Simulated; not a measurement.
The system is MnO.

```
Mn O
1.0
     0.00000    2.22391    2.22391
     2.22391    0.00000    2.22391
     2.22391    2.22391    0.00000
Mn O
1 1
Direct
  0.00000 0.00000 0.00000
  0.50000 0.50000 0.50000
```

The cell is a database's computed one.

Base run:

* Program: an electronic-structure code
* Functional: r2SCAN
* Potentials or basis: all-electron LAPW, scalar-relativistic
* Cutoff: 324 eV (chosen from the basis error)
* Basis error allowed: 0.001 eV/atom
* k mesh: 10 × 10 × 10
* Occupations: fermi-dirac, width 0.05 eV
* Spin: collinear spin, ferromagnetic start
* Starting moments: [4.0, 0.0] μB

Its results: pressure 0.1 GPa; net moment 5.00 μB per cell; site moments Mn +4.54; O +0.26 μB.

Problem. After a change of settings the same cell gave: pressure -16.6 GPa; net moment 4.60 μB per cell; site moments Mn +4.17; O +0.22 μB. Which change was it?
A. functional from r2SCAN to LDA
B. functional from r2SCAN to PBE
C. functional from r2SCAN to PBEsol

Solution. A.

Caveats: a cell with one magnetic atom can't hold antiferromagnetic order, which such compounds often take.

Wall-clock times with 2 atoms in the input: LDA band structure, 13 s; PBE band structure, 13 s; PBEsol band structure, 13 s; r2SCAN band structure, 23 s. They ran on 2 threads of Arm Neoverse V2. This isn't a like-for-like benchmark. The hosts were shared, and the program was a development build.
